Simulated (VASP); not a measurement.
Set up this calculation in VASP 6.6.1, as the native input.

```
Task                   : band structure
Functional             : PBEsol
Dispersion             : D3(BJ)
Potentials or basis    : VASP PAW PBE potentials, release 64 (Cd, O)
Cutoff                 : 520 eV
k mesh                 : 7 × 7 × 7
Occupations            : fermi-dirac, width 0.1 eV
Spin                   : spin-orbit coupling, no magnetisation
Further INCAR settings : ALGO = Normal; EDIFF = 1e-06; NBANDS = 30
```

The system is CdO.

```
Cd O
1.0
     0.00000    2.34815    2.34815
     2.34815    0.00000    2.34815
     2.34815    2.34815    0.00000
Cd O
1 1
Cartesian
  0.3595 2.5021 2.4181
  1.9937 2.1610 2.2765
```

The cell isn't the ideal one: all atoms moved at random, sigma 0.4 Å a component; atoms moved at random, drawn with an rms of 0.02 Å.

These files were run (other wordings do the same):

POSCAR

```
CdO
3.3208
    0.000000000000      0.707103709949      0.707103709949
    0.707103709949      0.000000000000      0.707103709949
    0.707103709949      0.707103709949      0.000000000000
Cd O
1 1
Direct
    0.9711220000      0.0586580000      0.0944540000
    0.5203610000      0.4491140000      0.3999480000
```

INCAR.step1

```
ALGO     = Normal         # electronic algorithm
EDIFF    = 1E-6           # SCF threshold, eV
ENCUT    = 520            # plane-wave cutoff, eV
GGA      = PS             # functional
GGA_COMPAT= False        
ISIF     = 2              # what is computed and relaxed
ISMEAR   = -1             # smearing method
IVDW     = 12             # dispersion correction
LASPH    = True           # aspherical terms in the spheres
LCHARG   = True           # write CHGCAR
LORBIT   = 11             # projections on sites
LREAL    = False          # projectors in reciprocal space
LSORBIT  = True           # spin-orbit coupling
LWAVE    = False          # write WAVECAR
MAGMOM   = 0 0 0 0 0 0    # initial moments
NBANDS   = 30             # bands
NELM     = 60             # most SCF steps
PREC     = Accurate       # precision mode
SIGMA    = 0.1            # smearing width, eV
```

KPOINTS.step1

```
k-points
0
Gamma
  7 7 7
```

INCAR.step2

```
ALGO     = Normal         # electronic algorithm
EDIFF    = 1E-6           # SCF threshold, eV
ENCUT    = 520            # plane-wave cutoff, eV
GGA      = PS             # functional
GGA_COMPAT= False        
ICHARG   = 11             # starting density
ISIF     = 2              # what is computed and relaxed
ISMEAR   = 0              # smearing method
IVDW     = 12             # dispersion correction
LASPH    = True           # aspherical terms in the spheres
LCHARG   = False          # write CHGCAR
LORBIT   = 11             # projections on sites
LREAL    = False          # projectors in reciprocal space
LSORBIT  = True           # spin-orbit coupling
LWAVE    = False          # write WAVECAR
MAGMOM   = 0 0 0 0 0 0    # initial moments
NBANDS   = 30             # bands
NELM     = 60             # most SCF steps
PREC     = Accurate       # precision mode
SIGMA    = 0.05           # smearing width, eV
```

KPOINTS.step2

```
path GXWKGLUWLK,UX
10
line-mode
reciprocal
 0.0000000000  0.0000000000  0.0000000000  G
 0.5000000000  0.0000000000  0.5000000000  X

 0.5000000000  0.0000000000  0.5000000000  X
 0.5000000000  0.2500000000  0.7500000000  W

 0.5000000000  0.2500000000  0.7500000000  W
 0.3750000000  0.3750000000  0.7500000000  K

 0.3750000000  0.3750000000  0.7500000000  K
 0.0000000000  0.0000000000  0.0000000000  G

 0.0000000000  0.0000000000  0.0000000000  G
 0.5000000000  0.5000000000  0.5000000000  L

 0.5000000000  0.5000000000  0.5000000000  L
 0.6250000000  0.2500000000  0.6250000000  U

 0.6250000000  0.2500000000  0.6250000000  U
 0.5000000000  0.2500000000  0.7500000000  W

 0.5000000000  0.2500000000  0.7500000000  W
 0.5000000000  0.5000000000  0.5000000000  L

 0.5000000000  0.5000000000  0.5000000000  L
 0.3750000000  0.3750000000  0.7500000000  K

 0.6250000000  0.2500000000  0.6250000000  U
 0.5000000000  0.0000000000  0.5000000000  X
```

Potentials or basis: VASP PAW PBE potentials, release 64 (Cd, O).

The run is started by

```bash
$ cat potpaw_PBE.64/Cd/POTCAR potpaw_PBE.64/O/POTCAR > POTCAR
$ cp INCAR.step1 INCAR
$ cp KPOINTS.step1 KPOINTS
$ mpirun -np 1 vasp_ncl > vasp.out
$ cp INCAR.step2 INCAR
$ cp KPOINTS.step2 KPOINTS
$ mpirun -np 1 vasp_ncl > vasp.out
```

Results of the run:

```
Dispersion energy per atom : -0.254 eV
```

Caveat: the log is that of the step along the path at fixed density, whose energy, stress, charges and moments have no meaning.

It took 7.5 min on 1 thread of AMD EPYC 9R45 96-Core Processor (Zen 5) (shared host), peak memory 0.49 GiB.
